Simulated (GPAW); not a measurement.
# CuPt (R-3m) in GPAW: further runs, part 3 of 3

GPAW 26.7.0.

## Step 6: Optical spectrum, AM05

The input, run.py:

```python
from ase.dft.bandgap import bandgap
from ase.io import read, write
from gpaw import GPAW, PW, setup_paths
from gpaw.response.df import DielectricFunction

setup_paths.insert(0, '.')

atoms = read('CuPt.xyz')

calc = GPAW(mode=PW(500),
            xc='AM05',
            kpts={'size': (9, 9, 9), 'gamma': True},
            occupations={'name': 'fermi-dirac', 'width': 0.05},
            nbands=26,
            convergence={'density': 1e-06},
            maxiter=150,
            txt='gpaw.txt')
atoms.calc = calc
energy = atoms.get_potential_energy()
calc.write('gs.gpw')
write('result.traj', atoms)
print(f'Energy: {energy:.6f} eV')
print('Fermi level:', round(calc.get_fermi_level(), 4), 'eV')
print(f'Gap: {bandgap(calc)[0]:.4f} eV, direct: {bandgap(calc, direct=True)[0]:.4f} eV')

dense = calc.fixed_density(kpts={'size': (14, 14, 14), 'gamma': True},
                           nbands=40, convergence={'bands': 34, 'eigenstates': 1e-7},
                           update_fermi_level=True, txt='dense.txt')
dense.write('dense.gpw', mode='all')

df = DielectricFunction('dense.gpw', frequencies={'type': 'nonlinear', 'domega0': 0.05, 'omega2': 10},
                        eta=0.1, ecut=50, nbands=34, rate='eta', txt='df.txt')
for direction in ['x', 'z']:
    df.get_dielectric_function(xc='RPA', direction=direction, filename=f'df_{direction}.csv')
```

The input, CuPt.xyz:

```xyz
2
Lattice="1.3622969706 0.7865225227 4.2444549900 -1.3622969706 0.7865225227 4.2444549900 0.0000000000 -1.5730450454 4.2444549900" Properties=species:S:1:pos:R:3 pbc="T T T"
Pt     0.0000000000      0.0000000000      6.3666824850
Cu     0.0000000000      0.0000000000      0.0000000000
```

Potentials or basis: PAW data sets generated in the run's folder for this functional, pw.

The run is started by

```bash
gpaw-setup -f AM05 Cu Pt
OMP_NUM_THREADS=1 python run.py
```

gpaw.txt:

```text
__  _  _
 | _ |_)|_||  |
 |__||  | ||/\| - 26.7.0

Input parameters:
  mode=PW(ecut=500.0),
  convergence={'density': 1e-06},
  kpts=MonkhorstPack(size=(9, 9, 9), gamma=True),
  maxiter=150,
  nbands=26,
  occupations=Occupations(name='fermi-dirac', width=0.05),
  xc=XC(name='AM05')

Diagonalizing LCAO Hamiltonian
Converting LCAO to pw mode

       Pt

       Cu

Atoms  # Å, Bohr magnetons
|   | symbol |        x |        y |        z |    initial magnetic moments |
|---|--------|----------|----------|----------|-----------------------------|
| 0 |     Pt | 0.000000 | 0.000000 | 6.366682 | ( 0.0000,  0.0000,  0.0000) |
| 1 |     Cu | 0.000000 | 0.000000 | 0.000000 | ( 0.0000,  0.0000,  0.0000) |

Unit cell  # Å
| periodic |         x |         y |        z |  lengths |    angles |
|----------|-----------|-----------|----------|----------|-----------|
|      yes |  1.362297 |  0.786523 | 4.244455 | 4.526574 | 35.029996 |
|      yes | -1.362297 |  0.786523 | 4.244455 | 4.526574 | 35.029996 |
|      yes |  0.000000 | -1.573045 | 4.244455 | 4.526574 | 35.029996 |

Number of symmetries: 12
Symmetry operations  # r_c * U_cc + t_c -> r_c
|    | kind |            matrix            |
|----|------|------------------------------|
|  0 |  E   |  1, 0, 0,  0, 1, 0,  0, 0, 1 |
|  1 |  σ   |  1, 0, 0,  0, 0, 1,  0, 1, 0 |
|  2 |  σ   |  0, 1, 0,  1, 0, 0,  0, 0, 1 |
|  3 |  C3  |  0, 1, 0,  0, 0, 1,  1, 0, 0 |
|  4 |  C3  |  0, 0, 1,  1, 0, 0,  0, 1, 0 |
|  5 |  σ   |  0, 0, 1,  0, 1, 0,  1, 0, 0 |
|  6 |  C2  |  0, 0,-1,  0,-1, 0, -1, 0, 0 |
|  7 |  S6  |  0, 0,-1, -1, 0, 0,  0,-1, 0 |
|  8 |  S6  |  0,-1, 0,  0, 0,-1, -1, 0, 0 |
|  9 |  C2  |  0,-1, 0, -1, 0, 0,  0, 0,-1 |
| 10 |  C2  | -1, 0, 0,  0, 0,-1,  0,-1, 0 |
| 11 |  i   | -1, 0, 0,  0,-1, 0,  0, 0,-1 |

BZ-sampling:
  Number of BZ points: 729
  Number of IBZ points: 85

  Monkhorst-Pack size: [9, 9, 9]
  Monkhorst-Pack shift: [0, 0, 0]

K-points  # in reciprocal-cell coordinates
|     |                                coordinates |     weight |
|-----|--------------------------------------------|------------|
|   0 | (  0.00000000,   0.00000000,   0.00000000) | 0.00137174 |
|   1 | (  0.11111111,   0.00000000,  -0.11111111) | 0.00823045 |
|   2 | (  0.11111111,   0.00000000,   0.00000000) | 0.00823045 |
|   3 | (  0.11111111,   0.11111111,  -0.11111111) | 0.00823045 |
|   4 | (  0.11111111,   0.11111111,   0.00000000) | 0.00823045 |
|   5 | (  0.11111111,   0.11111111,   0.11111111) | 0.00274348 |
|   6 | (  0.22222222,  -0.11111111,  -0.11111111) | 0.00823045 |
|   7 | (  0.22222222,   0.00000000,  -0.22222222) | 0.00823045 |
|   8 | (  0.22222222,   0.00000000,  -0.11111111) | 0.01646091 |
|   9 | (  0.22222222,   0.00000000,   0.00000000) | 0.00823045 |
| ... |                                            |            |
|  84 | (  0.44444444,   0.44444444,   0.44444444) | 0.00274348 |

Plane wave coefficients: 706
Cutoff: 500.0 eV

Spin-components: 1 (collinear spins)
Bands:           26
Projectors:      12
Spin-degeneracy: 2
Datatype:        complex128

Parallelization:
  kpt:    1
  domain: 1
  band:   1

Density:
  Valence electrons: 27.0
  Components: 1
  Grid points: [24 24 24]
  Charge: 0.0  # |e|

Potential:
  Grid points: [24 24 24]

species:
  Pt:
    name:    Platinum
    Z:       78.0
    valence: 16
    core:    62
    charge:  0.0  # [|e|]
    compensation charges:
      type: gauss
      rc: 0.41  # [Å]
      lmax: 2
    cutoffs:
      filter: 2.26  # [Å]
      core: 2.26  # [Å]
    projectors
    | kind |    occ | energy [eV] | rcut [Å] |
    |------|--------|-------------|----------|
    |   6s |  1.000 |      -5.609 |    1.307 |
    |   5p |  6.000 |     -56.052 |    1.371 |
    |   6p |  0.000 |      -0.759 |    1.371 |
    |   5d |  9.000 |      -6.148 |    1.307 |
    |    s |        |      21.603 |    1.307 |
    |    d |        |      21.064 |    1.307 |

    Using partial waves for Pt as LCAO basis

  Cu:
    name:    Copper
    Z:       29.0
    valence: 11
    core:    18
    charge:  0.0  # [|e|]
    compensation charges:
      type: gauss
      rc: 0.33  # [Å]
      lmax: 2
    cutoffs:
      filter: 2.06  # [Å]
      core: 2.43  # [Å]
    projectors
    | kind |    occ | energy [eV] | rcut [Å] |
    |------|--------|-------------|----------|
    |   4s |  1.000 |      -4.554 |    1.164 |
    |   4p |  0.000 |      -0.632 |    1.164 |
    |   3d | 10.000 |      -5.051 |    1.058 |
    |    s |        |      22.657 |    1.164 |
    |    p |        |      26.579 |    1.164 |
    |    d |        |      22.160 |    1.058 |

    Using partial waves for Cu as LCAO basis

Reference energy: -545063.156339  # eV

eigensolver:
  PPCG
  Converge bands: occupied
  niter=2

density mixing:
  MSR1-Mixer
  Pratt-step length: 0.05
  Maximum mixing coefficient: 0.75
  Old densities: 10
  SVD Regularization: 0.005
  Good broyden scale: 1.0
  Trust region scale: 1.0
  Backstep threshold: 4.0
  History deletion threshold: 6.0
  Fourier metric: weight=20.0, sigma=0.015

occupation numbers:
  Fermi-Dirac:
    width: 0.0500  # eV

poisson solver:
  ecut: 4000.0  # eV

xc functional:
  name: AM05 with 2 nearest neighbor stencil

convergence criteria:
- Maximum integral of absolute [dens]ity change: 1e-06 electrons / valence electron
- Maximum [total energy] change in last 3 cyles: 0.0005 eV / valence electron
- Maximum integral of absolute [eigenst]ate change: 4e-08 eV^2 / valence electron
maximum number of iterations: 150

SCF iterations
|iter     | |      energy | eigst |  dens |
|---------|-|-------------|-------|-------|
|iter:   1| |  -12.684573 | +0.02 |       |
|iter:   2| |  -12.176926 | -2.71 | -1.03 |
|iter:   3| |  -11.445572 | -2.29 | -1.12 |
|iter:   4| |  -11.294699 | -2.86 | -1.50 |
|iter:   5| |  -11.276593 | -3.81 | -1.97 |
|iter:   6| |  -11.269156 | -3.62 | -2.19 |
|iter:   7| |  -11.269087c| -4.63 | -2.72 |
|iter:   8| |  -11.269178c| -4.79 | -3.00 |
|iter:   9| |  -11.269198c| -6.39 | -3.82 |
|iter:  10| |  -11.269205c| -7.14 | -4.28 |
|iter:  11| |  -11.269206c| -7.61c| -4.83 |
|iter:  12| |  -11.269206c| -8.06c| -5.39 |
|iter:  13| |  -11.269206c| -8.85c| -6.21c|

Converged in 13 steps
Energy contributions relative to reference atoms: (reference = -545063.156339)

Energy contributions:
  Kinetic:         -21.090261
  Coulomb:          16.182522
  Zero:             -0.460729
  External:          0.000000
  Xc:               -5.898721
  Entropy:          -0.004035
  Spinorbit:         0.000000
  ----------------------------
  Free energy:     -11.271224
  Extrapolated:    -11.269206

dipole moment: (0.000000, -0.000000, -27.587347)  # |e|*Ang

Fermi level: 9.918
Eigenvalues  # (at kpt = [0.000, 0.000, 0.000])
| band index |      eig [eV] | occ [0-2] |
|------------|---------------|-----------|
|          0 |       -42.796 |     2.000 |
|        ... |               |           |
|          7 |         7.017 |     2.000 |
|          8 |         7.017 |     2.000 |
|          9 |         7.225 |     2.000 |
|         10 |         8.058 |     2.000 |
|         11 |         8.058 |     2.000 |
|         12 |         9.431 |     2.000 |
[... 8 lines left out ...]
|         21 |        33.040 |     0.000 |
|         22 |        33.988 |     0.000 |
|        ... |               |           |
|         25 |        35.053 |     0.000 |

No gap
No difference between direct/indirect transitions
# Writing to gs.gpw (mode='')
```

It took 7.9 min on 1 thread of Arm Neoverse V2, shared host; peak memory 0.53 GiB.

Results:

| Property | Result |
| --- | --- |
| Free energy | -11.2712 eV |
| Band gap on the k mesh | none (metal or under the smearing width) |

Dielectric function (mean over the directions given):
```
energy (eV)  real part  imaginary part
       0.25     -84.04          177.14
       0.67     -19.18           43.72
       1.15      -3.01           27.49
       1.66      -4.84           20.06
       2.18      -2.45           15.13
       2.66      -2.71           11.44
       3.17      -1.12            8.98
       3.56      -0.98            7.42
       4.03      -1.72            7.73
       4.51      -1.02            4.49
       5.01       0.64            4.54
       5.53       0.56            4.22
       6.07       0.93            4.70
       6.55       0.49            5.57
       6.87      -0.11            4.41
       7.38       0.16            4.21
       7.90      -0.20            4.07
       8.43      -0.41            3.23
       8.89      -0.27            2.91
       9.47      -0.01            2.74
       9.76      -0.22            2.80
      10.26      -0.07            2.62
      10.78      -0.05            2.34
      11.31       0.16            2.24
      11.85       0.12            2.10
      12.30       0.03            2.16
      12.77       0.11            2.15
      13.24      -0.15            2.06
      13.72      -0.07            1.92
      14.22      -0.19            1.77
      14.73      -0.20            1.59
      15.26      -0.15            1.38
      15.80      -0.15            1.31
      16.21      -0.07            1.07
      16.78       0.13            1.02
      17.36       0.19            1.06
      17.96       0.29            1.00
      18.58       0.37            1.02
      19.22       0.50            1.02
      19.87       0.22            1.20
```

Caveat: the intraband term hangs on this k mesh; the long-wavelength limit can be off by several per cent where d states take part; independent-particle spectra lack excitons; the program warned that so skewed a cell can give wrong results.
